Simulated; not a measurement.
**MgZnO2 under changes of volume**

One of the cells (9.921 Å³/atom); the others are scaled copies at fixed shape and fractional positions:

```
Zn Mg O
1.0
     1.52181    0.87862    4.94647
    -1.52181    0.87862    4.94647
     0.00000   -1.75724    4.94647
Zn Mg O
1 1 2
Direct
  0.50000 0.50000 0.50000
  0.00000 0.00000 0.00000
  0.74709 0.74709 0.74709
  0.25291 0.25291 0.25291
```

The cell comes from a database or a generator and needn't be the stable form of this composition.

* Program: an electronic-structure code
* Functional: PBE
* Potentials or basis: all-electron LAPW, scalar-relativistic
* Cutoff: 347 eV (chosen from the basis error)
* Basis error allowed: 0.001 eV/atom
* k mesh: 10 × 10 × 10
* Occupations: fermi-dirac, width 0.05 eV
* Spin: no spin polarisation

| volume (Å³/atom) | energy over the lowest point (meV/atom) | pressure (GPa) | gap on the mesh (eV) | largest force (eV/Å) |
| --- | --- | --- | --- | --- |
| 9.326 | 16.87 | 10.3 | 2.81 | 0.041 |
| 9.524 | 6.67 | 6.3 | 2.67 | 0.060 |
| 9.722 | 1.21 | 2.6 | 2.53 | 0.076 |
| 9.921 | 0.00 | -0.6 | 2.40 | 0.090 |
| 10.119 | 2.61 | -3.5 | 2.28 | 0.102 |
| 10.318 | ? | ? | ? | ? |
| 10.516 | 17.79 | -8.5 | 2.04 | 0.119 |

Problem. What does the run at 10.318 Å³/atom give?

Solution. Energy over the lowest point 8.66 meV/atom; pressure -6.2 GPa; gap on the mesh 2.16 eV; largest force 0.111 eV/Å.

Worked out: A Birch-Murnaghan fit of order 3 (a polynomial in V^(-2/3)) to the other rows has its minimum at 9.88 Å³/atom with B0 = V·E''(V) = 157 GPa and B' = 4.4 at fixed shape and positions, which overstates the stiffness. It gives 8.68 meV/atom at 10.318 Å³/atom, against the run's 8.66, and -dE/dV = -6.2 GPa, against -6.2. A straight line through the other rows of the gap, of slope -6.41 eV per unit of ln V, gives 2.16 eV, against the run's 2.16.

Energies are extrapolated to zero smearing.

A mesh can miss the band edges.

Timing: 7 timed runs behind this (PBE single point; inputs of 4 atoms) took 29 to 32 s of wall time each (median 30 s), on 2 threads of AMD EPYC 7R43 (Zen 3). Launch command: `dft run input.yaml --threads 2 --pin off --max-ram 6144MiB --backend cpu --events-out ev --progress --plain --runs-dir out`. The hosts were shared with other jobs. The program was a development build.
